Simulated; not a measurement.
NiS (Millerite):

```
Ni S
1.0
     4.80950    2.77677    1.04997
    -4.80950    2.77677    1.04997
     0.00000   -5.55353    1.04997
Ni S
3 3
Direct
  0.26362 0.00019 0.00019
  0.00019 0.00019 0.26362
  0.00019 0.26362 0.00019
  0.39160 0.72880 0.72880
  0.72880 0.72880 0.39160
  0.72880 0.39160 0.72880
```

* Program: an electronic-structure code
* Task: relaxation of cell and atoms
* Functional: PBEsol
* Potentials or basis: built-in PAW
* Cutoff: 420 eV (not typed: the program's choice for these potentials)
* k mesh: 9 × 9 × 9
* Occupations: fermi-dirac, width 0.05 eV
* Spin: collinear spin, ferromagnetic start
* Starting moments: [1.0, 1.0, 1.0, 0.0, 0.0, 0.0] μB
* Hubbard terms: Ni d U = 2 eV

At the start: volume 14.02 Å³/atom.

**Question.** How do energy, volume and symmetry change on relaxing?

**Answer.** It ends after 7 steps and the volume is 13.18 Å³/atom (-6.0 %); space group R3m (No. 160, to 0.05 Å); moment 0.00 μB per cell.

The path:
| step | energy change (eV) | largest force (eV/Å) | volume (Å³) |
| --- | --- | --- | --- |
| 1 | 0.0000 | 0.2629 | 84.13 |
| 2 | -0.1060 | 0.1663 | 81.37 |
| 3 | -0.1379 | 0.0378 | 78.75 |
| 4 | -0.1385 | 0.0115 | 78.93 |
| 5 | -0.1386 | 0.0002 | 79.08 |
| 6 | -0.1375 | 0.0003 | 79.08 |
| 7 | -0.1375 | 0.0003 | 79.08 |

Final structure:
```
CELL_PARAMETERS angstrom
4.70920 2.71886 1.02934
-4.70920 2.71886 1.02934
0.00000 -5.43772 1.02934
ATOMIC_POSITIONS crystal
Ni 0.26801 0.00443 0.00443
Ni 0.00443 0.00443 0.26801
Ni 0.00443 0.26801 0.00443
S 0.38784 0.72425 0.72425
S 0.72425 0.72425 0.38784
S 0.72425 0.38784 0.72425
```

Caveat: the magnetic or orbital state may not be the lowest; the plane-wave basis is chosen anew once the cell has moved, so the energies of steps on either side of that aren't comparable; the PAW data sets come from PBE, with cores solved anew for the run's functional, which leaves a small shift of forces and pressure; the starting moments weren't kept.

Time and hardware: the PBEsol+U cell relaxation behind this (6 atoms in its input) took 7.2 min (wall time) on 2 threads of Arm Neoverse V1, with a peak memory of 0.88 GiB. The command was `dft run input.yaml --threads 2 --pin off --max-ram 5632MiB --backend cpu --events-out ev --progress --plain --runs-dir out`. The host was shared, so the time is rough. The program was a development build.
